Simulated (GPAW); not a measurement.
# AlCo (Pm-3m) in GPAW: further runs

The runs below take AlCo through relaxation of cell and atoms, with BLYP, AM05.

Everything below comes from runs of GPAW 26.7.0. Logs are shortened: lines on timing, memory, paths and dates and some standing lists are left out, and cuts for length are marked. The log counts tension as positive stress, the text compression.

### 1 The crystal as given

Symmetry: Pm-3m, No. 221, cubic system. The conventional cell has a = 2.819 Å, b = 2.819 Å, c = 2.819 Å, α = 90.00°, β = 90.00°, γ = 90.00°. Co (site symmetry m-3m) has 8 Al at 2.44 Å as nearest neighbours. Al (site symmetry m-3m) has 8 Co at 2.44 Å as nearest neighbours.

The cell is a database's computed one.

### 2 Relaxation of cell and atoms, BLYP, collinear spin, ferromagnetic start

The input, run.py:

```python
from ase.filters import FrechetCellFilter
from ase.io import read, write
from ase.optimize import BFGS
from gpaw import GPAW, PW, setup_paths

setup_paths.insert(0, '.')

atoms = read('POSCAR')
atoms.set_initial_magnetic_moments([2.0, 0.0])

calc = GPAW(mode=PW(600),
            xc='BLYP',
            kpts={'size': (8, 8, 8), 'gamma': True},
            occupations={'name': 'fermi-dirac', 'width': 0.05},
            nbands=15,
            convergence={'density': 1e-05, 'energy': 1e-05},
            eigensolver='davidson',
            maxiter=150,
            txt='gpaw.txt')
atoms.calc = calc
opt = BFGS(FrechetCellFilter(atoms), trajectory='relax.traj', logfile='-')
done = opt.run(fmax=0.02, steps=60)
calc.write('gs.gpw')
write('result.traj', atoms)
print('Converged:', done)
print('Cell:', atoms.cell.cellpar().round(4))
print('Volume:', round(atoms.get_volume(), 4))
print(atoms.get_scaled_positions().round(5))
```

The input, POSCAR:

```
AlCo
1.0
    2.8194032100      0.0000000000      0.0000000000
    0.0000000000      2.8194032100      0.0000000000
    0.0000000000      0.0000000000      2.8194032100
Co Al
1 1
Direct
    0.5000000000      0.5000000000      0.5000000000
    0.0000000000      0.0000000000      0.0000000000
```

Potentials or basis: PAW data sets generated in the run's folder for this functional, pw.

Launch:

```console
$ gpaw-setup -f BLYP Al Co
$ OMP_NUM_THREADS=1 python run.py
```

gpaw.txt:

```text
__  _  _
 | _ |_)|_||  |
 |__||  | ||/\| - 26.7.0

Input parameters:
  mode=PW(ecut=600.0),
  convergence={'density': 1e-05, 'energy': 1e-05},
  eigensolver=Davidson(niter=2),
  kpts=MonkhorstPack(size=(8, 8, 8), gamma=True),
  maxiter=150,
  nbands=15,
  occupations=Occupations(name='fermi-dirac', width=0.05),
  xc=XC(name='BLYP')

Diagonalizing LCAO Hamiltonian
Converting LCAO to pw mode
   .------.
  /|      |
 * |  Co  |
 | .------.
 |/      /
 Al-----*

Atoms  # Å, Bohr magnetons
|   | symbol |        x |        y |        z |    initial magnetic moments |
|---|--------|----------|----------|----------|-----------------------------|
| 0 |     Co | 1.409702 | 1.409702 | 1.409702 | ( 0.0000,  0.0000,  2.0000) |
| 1 |     Al | 0.000000 | 0.000000 | 0.000000 | ( 0.0000,  0.0000,  0.0000) |

Unit cell  # Å
| periodic |        x |        y |        z |  lengths |    angles |
|----------|----------|----------|----------|----------|-----------|
|      yes | 2.819403 | 0.000000 | 0.000000 | 2.819403 | 90.000000 |
|      yes | 0.000000 | 2.819403 | 0.000000 | 2.819403 | 90.000000 |
|      yes | 0.000000 | 0.000000 | 2.819403 | 2.819403 | 90.000000 |

Number of symmetries: 48
Symmetry operations  # r_c * U_cc + t_c -> r_c
|    | kind |            matrix            |
|----|------|------------------------------|
|  0 |  E   |  1, 0, 0,  0, 1, 0,  0, 0, 1 |
|  1 |  σ   |  1, 0, 0,  0, 1, 0,  0, 0,-1 |
|  2 |  σ   |  1, 0, 0,  0, 0, 1,  0, 1, 0 |
|  3 |  C4  |  1, 0, 0,  0, 0, 1,  0,-1, 0 |
|  4 |  C4  |  1, 0, 0,  0, 0,-1,  0, 1, 0 |
|  5 |  σ   |  1, 0, 0,  0, 0,-1,  0,-1, 0 |
|  6 |  σ   |  1, 0, 0,  0,-1, 0,  0, 0, 1 |
|  7 |  C2  |  1, 0, 0,  0,-1, 0,  0, 0,-1 |
|  8 |  σ   |  0, 1, 0,  1, 0, 0,  0, 0, 1 |
[... 171 lines left out ...]
SCF iterations
|iter     | |      energy | eigst |  dens |  magmom |
|---------|-|-------------|-------|-------|---------|
|iter:   1| |  -10.704492 | +0.58 |       |  +2.0072|
|iter:   2| |  -10.642802 | -0.73 | -0.70 |  +1.9345|
|iter:   3| |  -10.752738 | -2.08 | -0.76 |  +1.4393|
|iter:   4| |  -10.901322 | -1.87 | -0.90 |  +0.6352|
|iter:   5| |  -10.954874 | -2.40 | -1.33 |  +0.1069|
|iter:   6| |  -10.959263 | -3.40 | -1.62 |  +0.1317|
|iter:   7| |  -10.962803 | -3.80 | -1.99 |  +0.1098|
|iter:   8| |  -10.967064 | -3.44 | -2.23 |  +0.0549|
|iter:   9| |  -10.967644 | -4.30 | -2.84 |  +0.0404|
|iter:  10| |  -10.967899 | -4.54 | -2.98 |  +0.0156|
|iter:  11| |  -10.967937 | -5.05 | -3.45 |  +0.0044|
|iter:  12| |  -10.967939c| -5.85 | -3.86 |  +0.0012|
|iter:  13| |  -10.967939c| -6.58 | -4.33 |  -0.0001|
|iter:  14| |  -10.967939c| -7.60c| -5.07c|  -0.0001|
[... 49 lines left out ...]
Stress tensor  # eV/Ang^3
|         x |         y |         z |
|-----------|-----------|-----------|
| -0.073357 |  0.000000 |  0.000000 |
|  0.000000 | -0.073357 |  0.000000 |
|  0.000000 |  0.000000 | -0.073357 |

Forces  # eV/Ang
|        x |        y |        z |
|----------|----------|----------|
| -0.00000 |  0.00000 |  0.00000 |  # Co   0
| -0.00000 | -0.00000 | -0.00000 |  # Al   1

Interpolating wave functions to new cell

           Co

       Al

Atoms  # Å, Bohr magnetons
|   | symbol |         x |         y |         z |    initial magnetic moments |
|---|--------|-----------|-----------|-----------|-----------------------------|
| 0 |     Co |  1.418003 |  1.418003 |  1.418003 | ( 0.0000,  0.0000, -0.0001) |
| 1 |     Al | -0.000000 | -0.000000 | -0.000000 | ( 0.0000,  0.0000,  0.0000) |

Unit cell  # Å
| periodic |         x |         y |        z |  lengths |    angles |
|----------|-----------|-----------|----------|----------|-----------|
|      yes |  2.836006 | -0.000000 | 0.000000 | 2.836006 | 90.000000 |
|      yes | -0.000000 |  2.836006 | 0.000000 | 2.836006 | 90.000000 |
|      yes |  0.000000 |  0.000000 | 2.836006 | 2.836006 | 90.000000 |

Number of symmetries: 48
Symmetry operations  # r_c * U_cc + t_c -> r_c
|    | kind |            matrix            |
|----|------|------------------------------|
|  0 |  E   |  1, 0, 0,  0, 1, 0,  0, 0, 1 |
|  1 |  σ   |  1, 0, 0,  0, 1, 0,  0, 0,-1 |
|  2 |  σ   |  1, 0, 0,  0, 0, 1,  0, 1, 0 |
|  3 |  C4  |  1, 0, 0,  0, 0, 1,  0,-1, 0 |
|  4 |  C4  |  1, 0, 0,  0, 0,-1,  0, 1, 0 |
|  5 |  σ   |  1, 0, 0,  0, 0,-1,  0,-1, 0 |
|  6 |  σ   |  1, 0, 0,  0,-1, 0,  0, 0, 1 |
|  7 |  C2  |  1, 0, 0,  0,-1, 0,  0, 0,-1 |
|  8 |  σ   |  0, 1, 0,  1, 0, 0,  0, 0, 1 |
[... 171 lines left out ...]
SCF iterations
|iter     | |      energy | eigst |  dens |  magmom |
|---------|-|-------------|-------|-------|---------|
|iter:   1| |  -11.016454 |       |       |  -0.0001|
[... 21 lines left out ...]
  Spinorbit:         0.000000
  ----------------------------
  Free energy:     -10.998612
  Extrapolated:    -10.994476
[... 34 lines left out ...]
Stress tensor  # eV/Ang^3
|         x |         y |         z |
|-----------|-----------|-----------|
| -0.050391 |  0.000000 |  0.000000 |
|  0.000000 | -0.050391 |  0.000000 |
|  0.000000 |  0.000000 | -0.050391 |

Forces  # eV/Ang
|        x |        y |        z |
|----------|----------|----------|
|  0.00000 |  0.00000 |  0.00000 |  # Co   0
| -0.00000 | -0.00000 | -0.00000 |  # Al   1

Interpolating wave functions to new cell

           Co

       Al

Atoms  # Å, Bohr magnetons
|   | symbol |        x |         y |         z |    initial magnetic moments |
|---|--------|----------|-----------|-----------|-----------------------------|
| 0 |     Co | 1.437483 |  1.437483 |  1.437483 | ( 0.0000,  0.0000, -0.0000) |
| 1 |     Al | 0.000000 | -0.000000 | -0.000000 | ( 0.0000,  0.0000,  0.0000) |

Unit cell  # Å
| periodic |         x |         y |         z |  lengths |    angles |
|----------|-----------|-----------|-----------|----------|-----------|
|      yes |  2.874966 | -0.000000 | -0.000000 | 2.874966 | 90.000000 |
|      yes | -0.000000 |  2.874966 |  0.000000 | 2.874966 | 90.000000 |
|      yes | -0.000000 | -0.000000 |  2.874966 | 2.874966 | 90.000000 |

Number of symmetries: 48
Symmetry operations  # r_c * U_cc + t_c -> r_c
|    | kind |            matrix            |
|----|------|------------------------------|
|  0 |  E   |  1, 0, 0,  0, 1, 0,  0, 0, 1 |
|  1 |  σ   |  1, 0, 0,  0, 1, 0,  0, 0,-1 |
|  2 |  σ   |  1, 0, 0,  0, 0, 1,  0, 1, 0 |
|  3 |  C4  |  1, 0, 0,  0, 0, 1,  0,-1, 0 |
|  4 |  C4  |  1, 0, 0,  0, 0,-1,  0, 1, 0 |
|  5 |  σ   |  1, 0, 0,  0, 0,-1,  0,-1, 0 |
|  6 |  σ   |  1, 0, 0,  0,-1, 0,  0, 0, 1 |
|  7 |  C2  |  1, 0, 0,  0,-1, 0,  0, 0,-1 |
|  8 |  σ   |  0, 1, 0,  1, 0, 0,  0, 0, 1 |
[... 171 lines left out ...]
SCF iterations
|iter     | |      energy | eigst |  dens |  magmom |
|---------|-|-------------|-------|-------|---------|
|iter:   1| |  -11.154290 |       |       |  -0.0000|
|iter:   2| |  -11.067153 | -2.59 | -1.22 |  -0.0000|
|iter:   3| |  -11.020213 | -2.22 | -1.42 |  -0.0000|
|iter:   4| |  -11.020803 | -4.18 | -2.09 |  -0.0000|
|iter:   5| |  -11.022300 | -3.70 | -2.18 |  -0.0000|
|iter:   6| |  -11.022538 | -3.96 | -2.79 |  -0.0000|
|iter:   7| |  -11.022556 | -4.48 | -3.53 |  -0.0000|
|iter:   8| |  -11.022550c| -5.20 | -3.59 |  -0.0000|
|iter:   9| |  -11.022550c| -5.84 | -4.49 |  -0.0000|
|iter:  10| |  -11.022550c| -6.42 | -5.00 |  -0.0000|
|iter:  11| |  -11.022550c| -6.97 | -5.14c|  -0.0000|
|iter:  12| |  -11.022550c| -7.59c| -5.31c|  -0.0000|

Converged in 12 steps
Energy contributions relative to reference atoms: (reference = -44519.417381)

Energy contributions:
  Kinetic:          19.516214
  Coulomb:         -14.451722
  Zero:             -0.065716
  External:          0.000000
  Xc:              -16.016675
  Entropy:          -0.009302
  Spinorbit:         0.000000
  ----------------------------
  Free energy:     -11.027201
  Extrapolated:    -11.022550
[... 34 lines left out ...]
Stress tensor  # eV/Ang^3
|         x |         y |         z |
|-----------|-----------|-----------|
| -0.003260 | -0.000000 |  0.000000 |
| -0.000000 | -0.003260 |  0.000000 |
|  0.000000 |  0.000000 | -0.003260 |

Forces  # eV/Ang
|        x |       y |       z |
|----------|---------|---------|
| -0.00000 | 0.00000 | 0.00000 |  # Co   0
|  0.00000 | 0.00000 | 0.00000 |  # Al   1

Interpolating wave functions to new cell

           Co

       Al

Atoms  # Å, Bohr magnetons
|   | symbol |        x |         y |         z |    initial magnetic moments |
|---|--------|----------|-----------|-----------|-----------------------------|
| 0 |     Co | 1.438901 |  1.438901 |  1.438901 | ( 0.0000,  0.0000, -0.0000) |
| 1 |     Al | 0.000000 | -0.000000 | -0.000000 | ( 0.0000,  0.0000,  0.0000) |

Unit cell  # Å
| periodic |         x |         y |        z |  lengths |    angles |
|----------|-----------|-----------|----------|----------|-----------|
|      yes |  2.877802 | -0.000000 | 0.000000 | 2.877802 | 90.000000 |
|      yes | -0.000000 |  2.877802 | 0.000000 | 2.877802 | 90.000000 |
|      yes | -0.000000 |  0.000000 | 2.877802 | 2.877802 | 90.000000 |

Number of symmetries: 48
Symmetry operations  # r_c * U_cc + t_c -> r_c
|    | kind |            matrix            |
|----|------|------------------------------|
|  0 |  E   |  1, 0, 0,  0, 1, 0,  0, 0, 1 |
|  1 |  σ   |  1, 0, 0,  0, 1, 0,  0, 0,-1 |
|  2 |  σ   |  1, 0, 0,  0, 0, 1,  0, 1, 0 |
|  3 |  C4  |  1, 0, 0,  0, 0, 1,  0,-1, 0 |
|  4 |  C4  |  1, 0, 0,  0, 0,-1,  0, 1, 0 |
|  5 |  σ   |  1, 0, 0,  0, 0,-1,  0,-1, 0 |
|  6 |  σ   |  1, 0, 0,  0,-1, 0,  0, 0, 1 |
|  7 |  C2  |  1, 0, 0,  0,-1, 0,  0, 0,-1 |
|  8 |  σ   |  0, 1, 0,  1, 0, 0,  0, 0, 1 |
[... 171 lines left out ...]
SCF iterations
|iter     | |      energy | eigst |  dens |  magmom |
|---------|-|-------------|-------|-------|---------|
|iter:   1| |  -11.023307 |       |       |  -0.0000|
|iter:   2| |  -11.022943 | -4.41 | -2.37 |  -0.0000|
|iter:   3| |  -11.022800 | -4.48 | -2.56 |  -0.0000|
|iter:   4| |  -11.022802 | -6.35 | -3.22 |  -0.0000|
|iter:   5| |  -11.022813c| -5.93 | -3.32 |  -0.0000|
|iter:   6| |  -11.022817c| -6.23 | -3.97 |  -0.0000|
|iter:   7| |  -11.022817c| -6.79 | -4.64 |  -0.0000|
|iter:   8| |  -11.022817c| -7.49c| -4.73 |  -0.0000|
|iter:   9| |  -11.022817c| -8.17c| -5.71c|  -0.0000|

Converged in 9 steps
Energy contributions relative to reference atoms: (reference = -44519.417381)

Energy contributions:
  Kinetic:          19.241533
  Coulomb:         -14.236408
  Zero:             -0.065721
  External:          0.000000
  Xc:              -15.957529
  Entropy:          -0.009382
  Spinorbit:         0.000000
  ----------------------------
  Free energy:     -11.027508
  Extrapolated:    -11.022817
[... 34 lines left out ...]
Stress tensor  # eV/Ang^3
|         x |         y |         z |
|-----------|-----------|-----------|
| -0.000144 |  0.000000 |  0.000000 |
|  0.000000 | -0.000144 |  0.000000 |
|  0.000000 |  0.000000 | -0.000144 |

Forces  # eV/Ang
|       x |        y |        z |
|---------|----------|----------|
| 0.00000 | -0.00000 | -0.00000 |  # Co   0
| 0.00000 |  0.00000 |  0.00000 |  # Al   1

# Writing to gs.gpw (mode='')
```

Wall time 55 s (1 thread of Arm Neoverse V2, shared host); peak memory 0.21 GiB.

Results:

```yaml
Free_energy: -11.0275 eV
Relaxed_volume: 11.92 Å³/atom
Relaxed_cell: a = 2.878 Å, b = 2.878 Å, c = 2.878 Å, α = 90.00°, β = 90.00°, γ = 90.00°
Space_group_after_relaxing_to_0.05_Å: Pm-3m (No. 221)
Energy_gained_by_relaxing: 27.4 meV/atom
Ionic_steps: 4
Pressure_after_relaxing: 0.0 GPa
Band_gap_on_the_k_mesh: none (metal or under the smearing width)
Net_moment: 0.00 μB per cell
```

The path:
```
step  energy change (eV)  largest force (eV/Å)  pressure (GPa)  volume (Å³)
   1              0.0000                0.0000           11.75        22.41
   2             -0.0265                0.0000            8.07        22.81
   3             -0.0546                0.0000            0.52        23.76
   4             -0.0549                0.0000            0.02        23.83
```

Final structure:
```
CELL_PARAMETERS angstrom
2.87780 0.00000 0.00000
0.00000 2.87780 0.00000
0.00000 0.00000 2.87780
ATOMIC_POSITIONS crystal
Co 0.50000 0.50000 0.50000
Al 0.00000 0.00000 0.00000
```

Caveat: each step starts from the last one's moments, so a moment once lost doesn't come back; the starting moments collapsed, and a magnetic state may lie lower; the real-space grid changes only in steps as the cell moves.

(Part 1 of 2 ends here.)
